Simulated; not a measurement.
# P₂W: settings compared

Launch command:

```bash
dft run input.yaml --threads 1 --pin off --max-ram 2560MiB --backend cpu --events-out ev --progress --plain --runs-dir out
```

Input:

```yaml
crystal:
  lattice:
    - [0.0, 3.147762, 0.0]
    - [4.22285, -1.573881, 0.0]
    - [-0.5849, 1.573881, -6.465024]
  atoms:
    - { symbol: P, position: [0.138, 0.2519, 0.9759] }
    - { symbol: P, position: [0.862, 0.7481, 0.0241] }
    - { symbol: P, position: [0.5988, 0.8008, 0.6032] }
    - { symbol: P, position: [0.4012, 0.1992, 0.3968] }
    - { symbol: W, position: [0.8418, 0.3901, 0.7065] }
    - { symbol: W, position: [0.1582, 0.6099, 0.2935] }
  symmetry: { tolerance: 0.0003 }
kpoints:
  mp_grid: { grid: [6, 6, 6], shift: [0, 0, 0] }
magnetization:
  spin_polarized: false
scf:
  occupations: { method: fermi_dirac }
hamiltonian:
  pseudopotentials: { kind: paw }
  xc: pbe
basis:
  ecutwfc: 420
output:
  forces: true
  stress: true
  eigenvalues: true
```

Origin of the cell: a database entry, scaled a little.

The smearing width isn't typed, so it takes its default of 0.1 eV.

Output of this run (shortened):

```
SCF iter   1: F=—  HF=-23794.649983 eV  Δρ=7.28e-3  dr2=3.51e-2
SCF iter   2: F=—  HF=-23794.647351 eV  Δρ=3.67e-3  dr2=6.26e-3
SCF iter   3: F=—  HF=-23794.648115 eV  Δρ=1.09e-3  dr2=6.32e-4
SCF iter   4: F=—  HF=-23794.648198 eV  Δρ=1.36e-4  dr2=2.14e-5
SCF iter   5: F=—  HF=-23794.648191 eV  Δρ=3.34e-5  dr2=1.48e-6
SCF iter   6: F=-23794.648191 eV  HF=-23794.648191 eV  Δρ=6.37e-6  dr2=5.91e-8
SCF 1 converged in 6 iterations: F = -23794.648191 eV  dr2 = 5.91e-8
SCF converged after 6 iterations
Free energy (F): -23794.648191 eV
Harris-Foulkes:  -23794.648191 eV  (|F-HF|=2.11e-8)
Internal energy: -23794.590586 eV  (E = F + TS)
E sigma→0 (E₀):  -23794.619389 eV
Entropy (-TS):   -0.057605 eV (-9.601 meV/atom)
Fermi energy:    16.131538 eV
--- Per-component energies (eV) ---
  E_band       = -176.366248
  E_kinetic    = 1201.643177
  E_local      = -2109.334178  (includes V_loc(G=0)·N_el)
  E_nonlocal   = 134.644014
  E_hartree    = 805.056146
  E_xc         = -788.180157
  E_vxc        = -732.009728  (∫ρ·V_xc dr)
  E_paw        = -19403.108306  (= ΣΔE_a)
  E_vpaw       = -281.427866  (= ΣTr[D̂ρ^β])
  E_aug_tail   = -0.000104  (compensation charges beyond the density's cutoff)
  E_ewald      = -3635.311179
  E_smearing   = -0.057605  (= −TS)
  Σ components = -23794.648191   (vs F -23794.648191, Δ=0.00e0)
--- Forces (eV/Å), atoms counted from 1 ---
  atom   1  P     -0.087210     0.000000    -0.027605
  atom   2  P      0.087210     0.000000     0.027605
  atom   3  P      0.215197     0.000000     0.106318
  atom   4  P     -0.215197     0.000000    -0.106318
  atom   5  W     -0.115741     0.000000     0.065926
  atom   6  W      0.115741     0.000000    -0.065926
  max |Σ_I F_I| component: 1.39e-17 eV/Å
--- Stress (GPa, compression-positive) ---
        7.401235       0.000000       0.327076
        0.000000       7.341381       0.000000
        0.327076       0.000000       8.633368
  P = ⅓ Tr σ = 7.7920 GPa (77.920 kbar)
```

The same input was run again with these changes:

1. `scf.eigensolver.kind` default → davidson; `basis.precision` default → f64; `scf.mixing.algorithm` default → anderson; `scf.mixing.beta` default → 0.2; `scf.mixing.ndim` default → 8
2. `basis.ecutwfc` 420 → "22.0 Ry"
3. `hamiltonian.dispersion` default → d3bjatm; `scf.occupations.method` fermi_dirac → gaussian; `scf.occupations.width` default → 0.1
4. `scf.convergence.dr2_threshold` default → 1.0e-06; `scf.occupations.method` fermi_dirac → cold; `scf.occupations.width` default → 0.05

| run | end | SCF iterations | P (GPa) | max force component (eV/Å) | moment (μB) | ΔE(σ→0) (meV/atom) |
| --- | --- | --- | --- | --- | --- | --- |
| base | converged | 6 | 7.79 | 0.215 | – | 0 |
| 1 | converged | 11 | 7.79 | 0.215 | – | 0.00 |
| 2 | converged | 6 | 8.00 | 0.223 | – | 41.53 |
| 3 | converged | 6 | 2.16 | 0.233 | – | – |
| 4 | converged | 5 | 7.65 | 0.250 | – | -0.19 |

Energies are compared only where functional, datasets, charge and starting cell are the same.

Not properties of the system: run 2 (too coarse or loose: `basis.ecutwfc` = "22.0 Ry").

Caveats of the base run: no moments, though an odd count or open d shells may carry them; no spin-orbit coupling, though heavy elements are present; the k mesh is coarse if the cell is a metal.

Run 2: the cutoff lies below the datasets' advice.
Run 4: the SCF threshold is loose for forces.

The base run ran for 9.4 s on 1 thread of Arm Neoverse V1, on a shared host, peak memory 0.41 GiB, from the program's own first density.
